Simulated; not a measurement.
A relaxation computed with an electronic-structure code, from input to last step.

```yaml
crystal:
  lattice:
    - [1.5763158989, 0.9100864085, 5.129013186]
    - [-1.5763158989, 0.9100864085, 5.129013186]
    - [0.0, -1.8201728171, 5.1290131859]
  atoms:
    - { symbol: Ti, position: [0.5, 0.5, 0.5] }
    - { symbol: Ta, position: [0.0, 0.0, 0.0] }
    - { symbol: C, position: [0.7512383699, 0.7512383699, 0.7512383699] }
    - { symbol: C, position: [0.2487616301, 0.2487616301, 0.2487616301] }
basis:
  ecutwfc: 420
kpoints:
  mp_grid: { grid: [15, 15, 15] }
hamiltonian:
  xc: pbe
scf:
  occupations: { method: gaussian, width: 0.1 }
output:
  forces: true
  stress: true
  eigenvalues: true
relax:
  adjacent_minimum: "off"
  f_tol: 0.01
  max_steps: 30
  cell: { stress_tol: 0.1, fix: [volume] }
```

```bash
dft run input.yaml --threads 1 --pin off --max-ram 2560MiB --backend cpu --events-out ev --progress --plain --runs-dir out
```

All numbers below come from DFT PBE, scalar-relativistic, plane waves, PAW.

The volume is held at 1.03 times that of the relaxed cell.

Of 5 frames 4 are shown, positions in Å and forces in eV/Å; the SCF threshold varies from step to step. Steps run on the plane waves of an earlier cell, with a Pulay correction in the pressure. The basis is chosen afresh for the last frame, the zero of the energies, and at times for earlier ones too; energy and pressure step there, also at an unchanged geometry. The mark taken_back stands on steps that the optimiser undid.

```xyz
4
Lattice="1.5763 0.9101 5.1290 -1.5763 0.9101 5.1290 0.0000 -1.8202 5.1290" Properties=species:S:1:pos:R:3:forces:R:3 pbc="T T T" step=1 free_energy_over_end_meV_per_atom=0.18 pressure_GPa=-8.05
Ti    0.0000    0.0000    7.6935    0.0000    0.0000    0.0000
Ta    0.0000    0.0000    0.0000    0.0000    0.0000    0.0000
C     0.0000    0.0000   11.5593    0.0000    0.0000   -0.1224
C     0.0000    0.0000    3.8277    0.0000    0.0000    0.1224
4
Lattice="1.5755 0.9096 5.1342 -1.5755 0.9096 5.1342 0.0000 -1.8193 5.1342" Properties=species:S:1:pos:R:3:forces:R:3 pbc="T T T" step=2 free_energy_over_end_meV_per_atom=0.01 pressure_GPa=-7.86
Ti    0.0000    0.0000    7.7012    0.0000    0.0000    0.0000
Ta    0.0000    0.0000    0.0000    0.0000    0.0000    0.0000
C     0.0000    0.0000   11.5645    0.0000    0.0000    0.0104
C     0.0000    0.0000    3.8379    0.0000    0.0000   -0.0104
4
Lattice="1.5768 0.9104 5.1258 -1.5768 0.9104 5.1258 0.0000 -1.8207 5.1258" Properties=species:S:1:pos:R:3:forces:R:3 pbc="T T T" step=3 free_energy_over_end_meV_per_atom=0.02 pressure_GPa=-7.87 taken_back
Ti    0.0000    0.0000    7.6887    0.0000    0.0000    0.0000
Ta    0.0000    0.0000    0.0000    0.0000    0.0000    0.0000
C     0.0000    0.0000   11.5457    0.0000    0.0000    0.0109
C     0.0000    0.0000    3.8317    0.0000    0.0000   -0.0109
4
Lattice="1.5761 0.9100 5.1305 -1.5761 0.9100 5.1305 0.0000 -1.8199 5.1305" Properties=species:S:1:pos:R:3:forces:R:3 pbc="T T T" step=5 free_energy_over_end_meV_per_atom=0.00 pressure_GPa=-7.88
Ti    0.0000    0.0000    7.6958    0.0000    0.0000    0.0000
Ta    0.0000    0.0000    0.0000    0.0000    0.0000    0.0000
C     0.0000    0.0000   11.5569    0.0000    0.0000   -0.0001
C     0.0000    0.0000    3.8347    0.0000    0.0000    0.0001
```

It took 110 s on 1 thread of Intel(R) Xeon(R) Platinum 8175M CPU @ 2.50GHz (Skylake/Cascade Lake), with other jobs on the host, peak memory 0.64 GiB.

Spin–orbit coupling is left out, which can shift energies with elements as heavy as these.